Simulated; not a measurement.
Molecular dynamics of MgCl₂

Input file:

```yaml
crystal:
  lattice:
    - [-3.654961, -2.110193, 5.959132]
    - [3.654961, -2.110193, 5.959132]
    - [0.0, 4.220386, 5.959132]
  atoms:
    - { symbol: Mg, position: [0.0, 0.0, 0.0] }
    - { symbol: Cl, position: [0.25, 0.25, 0.25] }
    - { symbol: Cl, position: [0.75, 0.75, 0.75] }
    - { symbol: Mg, position: [0.5, 0.5, 0.0] }
    - { symbol: Cl, position: [0.75, 0.75, 0.25] }
    - { symbol: Cl, position: [0.25, 0.25, 0.75] }
    - { symbol: Mg, position: [0.5, 0.0, 0.5] }
    - { symbol: Cl, position: [0.75, 0.25, 0.75] }
    - { symbol: Cl, position: [0.25, 0.75, 0.25] }
    - { symbol: Mg, position: [0.0, 0.5, 0.5] }
    - { symbol: Cl, position: [0.25, 0.75, 0.75] }
    - { symbol: Cl, position: [0.75, 0.25, 0.25] }
basis:
  ecutwfc: 500.0
kpoints:
  mp_grid: { grid: [2, 2, 2] }
hamiltonian:
  xc: r2scan
scf:
  occupations: { method: fermi_dirac, width: 0.16 }
  lower_state_search: "off"
md:
  timestep: 2
  n_steps: 40
  ensemble: nvt_langevin
  temperature: 1800.0
  initial_velocities: maxwell_boltzmann
  seed: 482669
  friction: 0.02
```

Launched with:

```bash
$ dft run input.yaml --threads 2 --pin off --max-ram 5120MiB --backend cpu --events-out ev --progress --plain --runs-dir out
```

It starts from an unrelaxed structure (largest force component 0.94 eV/Å).

Output, in part (step lines):

```
md step     0: t =     0.00 fs  T =  1650.0 K  F+E_penalty+E_count = -16399.19189981 eV  E_kin = 2.559348 eV  (7 SCF iters)
md step     1: t =     2.00 fs  T =  1562.9 K  F+E_penalty+E_count = -16399.21164466 eV  E_kin = 2.424206 eV  (7 SCF iters)
md step     2: t =     4.00 fs  T =  1472.5 K  F+E_penalty+E_count = -16399.22255757 eV  E_kin = 2.284037 eV  (7 SCF iters)
md step     3: t =     6.00 fs  T =  1522.8 K  F+E_penalty+E_count = -16399.21485406 eV  E_kin = 2.362050 eV  (7 SCF iters)
md step     4: t =     8.00 fs  T =  1733.5 K  F+E_penalty+E_count = -16399.18580483 eV  E_kin = 2.688855 eV  (7 SCF iters)
md step     5: t =    10.00 fs  T =  1652.8 K  F+E_penalty+E_count = -16399.13601708 eV  E_kin = 2.563639 eV  (6 SCF iters)
md step     6: t =    12.00 fs  T =  1726.3 K  F+E_penalty+E_count = -16399.06428692 eV  E_kin = 2.677705 eV  (6 SCF iters)
md step     7: t =    14.00 fs  T =  1806.2 K  F+E_penalty+E_count = -16398.97165917 eV  E_kin = 2.801710 eV  (6 SCF iters)
md step     8: t =    16.00 fs  T =  1722.6 K  F+E_penalty+E_count = -16398.85655826 eV  E_kin = 2.671954 eV  (5 SCF iters)
md step     9: t =    18.00 fs  T =  1450.6 K  F+E_penalty+E_count = -16398.72224664 eV  E_kin = 2.250050 eV  (6 SCF iters)
md step    10: t =    20.00 fs  T =  1329.8 K  F+E_penalty+E_count = -16398.58255627 eV  E_kin = 2.062698 eV  (7 SCF iters)
md step    11: t =    22.00 fs  T =  1134.0 K  F+E_penalty+E_count = -16398.44910882 eV  E_kin = 1.758899 eV  (6 SCF iters)
md step    12: t =    24.00 fs  T =  1203.8 K  F+E_penalty+E_count = -16398.31700599 eV  E_kin = 1.867176 eV  (6 SCF iters)
md step    13: t =    26.00 fs  T =  1142.5 K  F+E_penalty+E_count = -16398.16557529 eV  E_kin = 1.772140 eV  (6 SCF iters)
md step    14: t =    28.00 fs  T =  1081.7 K  F+E_penalty+E_count = -16398.01945275 eV  E_kin = 1.677837 eV  (6 SCF iters)
md step    15: t =    30.00 fs  T =   949.2 K  F+E_penalty+E_count = -16397.90678431 eV  E_kin = 1.472327 eV  (6 SCF iters)
md step    16: t =    32.00 fs  T =  1217.9 K  F+E_penalty+E_count = -16397.82545103 eV  E_kin = 1.889074 eV  (6 SCF iters)
md step    17: t =    34.00 fs  T =  1094.6 K  F+E_penalty+E_count = -16397.77717118 eV  E_kin = 1.697806 eV  (6 SCF iters)
md step    18: t =    36.00 fs  T =  1184.4 K  F+E_penalty+E_count = -16397.77532229 eV  E_kin = 1.837161 eV  (6 SCF iters)
md step    19: t =    38.00 fs  T =  1419.8 K  F+E_penalty+E_count = -16397.81422463 eV  E_kin = 2.202316 eV  (6 SCF iters)
md step    20: t =    40.00 fs  T =  1286.6 K  F+E_penalty+E_count = -16397.86334825 eV  E_kin = 1.995686 eV  (7 SCF iters)
md step    21: t =    42.00 fs  T =  1700.7 K  F+E_penalty+E_count = -16397.90797187 eV  E_kin = 2.637981 eV  (6 SCF iters)
md step    22: t =    44.00 fs  T =  1858.8 K  F+E_penalty+E_count = -16397.93775694 eV  E_kin = 2.883286 eV  (6 SCF iters)
md step    23: t =    46.00 fs  T =  2121.9 K  F+E_penalty+E_count = -16397.93692428 eV  E_kin = 3.291244 eV  (6 SCF iters)
md step    24: t =    48.00 fs  T =  2259.5 K  F+E_penalty+E_count = -16397.88262680 eV  E_kin = 3.504832 eV  (6 SCF iters)
md step    25: t =    50.00 fs  T =  2140.7 K  F+E_penalty+E_count = -16397.79048174 eV  E_kin = 3.320405 eV  (6 SCF iters)
md step    26: t =    52.00 fs  T =  2027.5 K  F+E_penalty+E_count = -16397.67731580 eV  E_kin = 3.144854 eV  (6 SCF iters)
md step    27: t =    54.00 fs  T =  1854.9 K  F+E_penalty+E_count = -16397.55090760 eV  E_kin = 2.877139 eV  (6 SCF iters)
md step    28: t =    56.00 fs  T =  1884.8 K  F+E_penalty+E_count = -16397.43555714 eV  E_kin = 2.923623 eV  (6 SCF iters)
md step    29: t =    58.00 fs  T =  1932.2 K  F+E_penalty+E_count = -16397.31916042 eV  E_kin = 2.997035 eV  (6 SCF iters)
md step    30: t =    60.00 fs  T =  1688.2 K  F+E_penalty+E_count = -16397.20747926 eV  E_kin = 2.618580 eV  (7 SCF iters)
md step    31: t =    62.00 fs  T =  1515.0 K  F+E_penalty+E_count = -16397.17515209 eV  E_kin = 2.349881 eV  (6 SCF iters)
md step    32: t =    64.00 fs  T =  1907.6 K  F+E_penalty+E_count = -16397.22983647 eV  E_kin = 2.958894 eV  (6 SCF iters)
md step    33: t =    66.00 fs  T =  2252.5 K  F+E_penalty+E_count = -16397.32747589 eV  E_kin = 3.493840 eV  (6 SCF iters)
md step    34: t =    68.00 fs  T =  2257.5 K  F+E_penalty+E_count = -16397.43323660 eV  E_kin = 3.501707 eV  (6 SCF iters)
md step    35: t =    70.00 fs  T =  2136.5 K  F+E_penalty+E_count = -16397.54591096 eV  E_kin = 3.313913 eV  (6 SCF iters)
md step    36: t =    72.00 fs  T =  2174.1 K  F+E_penalty+E_count = -16397.66529988 eV  E_kin = 3.372245 eV  (6 SCF iters)
md step    37: t =    74.00 fs  T =  1958.5 K  F+E_penalty+E_count = -16397.76395078 eV  E_kin = 3.037909 eV  (6 SCF iters)
md step    38: t =    76.00 fs  T =  2099.9 K  F+E_penalty+E_count = -16397.84050909 eV  E_kin = 3.257257 eV  (6 SCF iters)
md step    39: t =    78.00 fs  T =  2085.1 K  F+E_penalty+E_count = -16397.88371382 eV  E_kin = 3.234164 eV  (6 SCF iters)
md step    40: t =    80.00 fs  T =  2100.5 K  F+E_penalty+E_count = -16397.89062442 eV  E_kin = 3.258121 eV  (7 SCF iters)
```

The run went to its last step. A run of 0.08 ps of so small a system gives no equilibrium averages. Limits of this set-up: coarse k mesh.

Mean squared displacements from the first frame to the last, about the centre of mass: Mg 0.13 Å², Cl 0.07 Å².

Last frame:

```xyz
12
Lattice="-3.6550 -2.1102 5.9591 3.6550 -2.1102 5.9591 0.0000 4.2204 5.9591" Properties=species:S:1:pos:R:3
Mg -0.181 0.272 -0.271
Cl -0.152 0.338 4.532
Cl -0.121 0.141 13.333
Mg -0.037 -1.676 5.364
Cl -0.233 -1.879 10.235
Cl 0.209 2.427 7.269
Mg -1.826 1.309 6.079
Cl -1.659 1.361 10.659
Cl 1.610 -1.016 6.997
Mg 2.089 1.244 6.024
Cl 1.852 1.180 10.487
Cl -1.918 -0.950 7.391
```

The run took 10 min on 2 threads of Arm Neoverse V2, with other jobs on the host, peak memory 1.3 GiB.
